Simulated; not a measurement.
Point defect: Ge on a Ga site in InGaAs$_{2}$

Method: DFT PBE, scalar-relativistic, plane waves, PAW. Run with 420 eV cutoff, 3×3×3 k-mesh, Gaussian smearing of 0.10 eV, no spin polarisation.

Host crystal, relaxed:

```yaml
crystal:
  lattice:
    - [4.20908, 0.00000, 0.00000]
    - [0.00000, 4.20908, 0.00000]
    - [0.00000, 0.00000, 5.99974]
  atoms:
    - { symbol: In, position: [0.00000, 0.00000, 0.50000] }
    - { symbol: Ga, position: [0.50000, 0.50000, 0.00000] }
    - { symbol: As, position: [0.50000, 0.00000, 0.76927] }
    - { symbol: As, position: [0.00000, 0.50000, 0.23073] }
```

Supercell of 32 atoms, rows in host cell vectors: 0 2 1; 2 0 -1; -2 0 -1. Atoms relax at the host's cell, keeping the symmetry that the supercell leaves at the site. The cell is small, so energies carry finite-size errors of tenths of an eV. The host is a metal. Atoms are taken from and returned to the elements' standard states.

A cell with an odd number of electrons and no spin polarisation is a metal by construction and may be lower with spin.

Defect: Ge on a Ga site set at (0.500, 0.500, 0.000) of the host cell. Before relaxation its nearest neighbours are 4 As at 2.52 Å.

| charge | E_f at the valence band top (eV) | moment (μB) | largest move (Å) | atoms near the site |
| --- | --- | --- | --- | --- |
| 0 | 1.10 | 0.00 | 0.03 | 4 As at 2.55 Å |

Run times: 6 of the runs behind this needed 1.4 s to 4.1 min of wall time each (median 29 s), on 1 to 4 threads of Arm Neoverse V1 or Intel Xeon Platinum 8259CL (Skylake/Cascade Lake), where recorded. Among them: PBE single point, 57 s on 4 threads; PBE relaxation, 4.1 min on 4 threads. This isn't a like-for-like benchmark. Some machines were shared, and the program was a development build.
